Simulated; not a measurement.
Co3Mo:

```
CELL_PARAMETERS angstrom
5.12450 0.00000 0.00000
-2.56225 4.43795 0.00000
0.00000 0.00000 4.11250
ATOMIC_POSITIONS crystal
Mo 0.66667 0.33333 0.75000
Mo 0.33333 0.66667 0.25000
Co 0.67460 0.83730 0.75000
Co 0.83730 0.16270 0.25000
Co 0.16270 0.32540 0.75000
Co 0.32540 0.16270 0.25000
Co 0.16270 0.83730 0.75000
Co 0.83730 0.67460 0.25000
```

Alike in all runs: program unnamed; functional PBEsol; potentials or basis built-in PAW; cutoff 420 eV (not typed: the program's choice for these potentials); k mesh 5 × 5 × 6; occupations fermi-dirac, width 0.05 eV.

Problem. Only the start or the spin constraint differs. Which run ends lowest in energy?
A. collinear spin, ferromagnetic start of up to 2.5 μB; fixed moment 17.5
B. collinear spin, program default start; fixed moment 0
C. collinear spin, ferromagnetic start of up to 1 μB; fixed moment 7
D. collinear spin, ferromagnetic start of up to 1.5 μB; fixed moment 10.5
E. collinear spin, ferromagnetic start of up to 2 μB; fixed moment 14
F. collinear spin, ferromagnetic start of up to 0.5 μB; fixed moment 3.5

Solution. B.

| start | free energy over the lowest (meV/atom) | net moment (μB) | site or absolute moments (μB) | gap |
| --- | --- | --- | --- | --- |
| collinear spin, ferromagnetic start of up to 4 μB; fixed moment 28 | 3781.8 | 28.00 | Mo +2.85; Co +3.05 | - |
| collinear spin, ferromagnetic start of up to 0.5 μB; fixed moment 3.5 | 15.2 | 3.50 | Mo -0.15; Co +0.67 | - |
| collinear spin, ferromagnetic start of up to 1 μB; fixed moment 7 | 134.5 | 7.00 | Mo +0.04; Co +1.17 | - |
| collinear spin, ferromagnetic start of up to 1.5 μB; fixed moment 10.5 | 314.9 | 10.50 | Mo +0.35; Co +1.61 | - |
| collinear spin, ferromagnetic start of up to 2 μB; fixed moment 14 | 566.7 | 14.00 | Mo +0.79; Co +1.97 | - |
| collinear spin, ferromagnetic start of up to 3 μB; fixed moment 21 | 1543.1 | 21.00 | Mo +2.02; Co +2.49 | - |
| collinear spin, ferromagnetic start of up to 2.5 μB; fixed moment 17.5 | 968.5 | 17.50 | Mo +1.42; Co +2.24 | - |
| collinear spin, program default start; fixed moment 0 | 0.0 | 0.00 | - | - |

All polarised runs hold their moment fixed, so the table maps the energy against it. A still lower state may exist.

Caveats: the cell is far from rest, so the order of the states can change on relaxing; the total moment is fixed, so each spin has its own Fermi level; the starting moments weren't kept (some runs); forces of over 1 eV/Å show positions far from the minimum, so gaps and moduli don't describe the material at rest (some runs).

Time and hardware: 8 timed runs behind this (PBEsol single point; inputs of 8 atoms) took 5.3 to 12 s of wall time each (median 9 s), on 4 threads of Arm Neoverse V1. Launch command: `dft run input.yaml --threads 4 --pin off --max-ram 11264MiB --backend cpu --events-out ev --progress --plain --runs-dir out`. The hosts were shared with other jobs. The program was a development build.
